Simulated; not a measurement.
Runs of the program on EuNiGe3. Symmetry: I4mm, No. 107, tetragonal system. Conventional cell: a = 4.332 Å, b = 4.332 Å, c = 9.813 Å, α = 90.00°, β = 90.00°, γ = 90.00°. Eu (site symmetry 4mm) has 12 Ge at 3.17 to 3.30 Å and 5 Ni at 3.38 to 3.42 Å as nearest neighbours. Ge (site symmetry 4mm) is surrounded by 1 Ni at 2.33 Å. Ge (site symmetry 2mm) has 2 Ni at 2.37 Å and 2 Ge at 2.70 Å as nearest neighbours. Ni (site symmetry 4mm) has 5 Ge at 2.33 to 2.37 Å as nearest neighbours. The cell is a database's computed one.

| task | level | spin | cell | k mesh | cutoff (eV) | points for each segment of the path | gap on the mesh (eV) | pressure (GPa) | moment (μB) | relaxed volume (Å³/atom) | largest force (eV/Å) |
| --- | --- | --- | --- | --- | --- | --- | --- | --- | --- | --- | --- |
| band structure | PBEsol | collinear, ferromagnetic start | as given | 9 × 9 × 9 | 420 | 14 | none | -2.7 | 6.75 | - | 0.17 |
| relaxation of cell and atoms | LDA | collinear, ferromagnetic start | relaxed | 9 × 9 × 9 | 420 | - | - | 0.0 | 6.73 | (b) | - |
| band structure | revPBE | collinear, ferromagnetic start | as given | 9 × 9 × 9 | 420 | 14 | none | 3.7 | 6.75 | - | 0.10 |
| band structure | LDA | non-collinear, ferromagnetic start, SOC | as given | 7 × 7 × 7 | 420 | 14 | none | -5.7 | 6.65 | - | 0.24 |
| relaxation of cell and atoms | RPBE | collinear, ferromagnetic start | relaxed | 9 × 9 × 9 | 420 | - | - | 0.0 | 6.77 | 19.41 | - |
| relaxation of cell and atoms | revPBE | collinear, ferromagnetic start | relaxed | 9 × 9 × 9 | 420 | - | - | 0.0 | 6.77 | 19.24 | 0.01 |
| band structure | r2SCAN | non-collinear, ferromagnetic start, SOC | as given | 7 × 7 × 7 | 500 | 14 | none | (a) | 6.73 | - | 0.08 |

Alike in all rows: potentials or basis built-in PAW; smearing fermi-dirac 0.05 eV.

Problem. Estimate the missing entries.

Solution. (a) -0.3; (b) 17.31.

Caveats: without U or exact exchange the f levels are misplaced, which can close gaps and shift moments and volumes; the PAW data sets come from PBE, with cores solved anew for the run's functional, which leaves a small shift of forces and pressure; spin-orbit coupling is left out, which moves the levels of the heavy elements (some runs); the plane-wave basis is chosen anew once the cell has moved, so the energies of steps on either side of that aren't comparable (some runs); the thresholds are loose for stress (some runs); the magnetic or orbital state may not be the lowest (some runs).

A k mesh can miss the band edges, and rows without SOC leave out spin-orbit coupling on Eu, Ge.

A gap of «none» marks a metal or a gap under the smearing width.

Runs at the PBE level aren't shown here.

Wall-clock times with 5 atoms in the input: PBEsol band structure, 45 s; revPBE band structure, 64 s; LDA cell relaxation, 1.8 min; LDA band structure with spin-orbit coupling, 2 min; revPBE cell relaxation, 2.1 min; RPBE cell relaxation, 2.6 min; r2SCAN band structure with spin-orbit coupling, 11 min. They ran on 2 threads of various AMD EPYC and Intel Xeon processors. Launch command: `dft run input.yaml --threads 2 --pin off --max-ram 5632MiB --backend cpu --events-out ev --progress --plain --runs-dir out`. Each time covers all that its run computed. The hosts were shared, so the times are rough. The program was a development build.
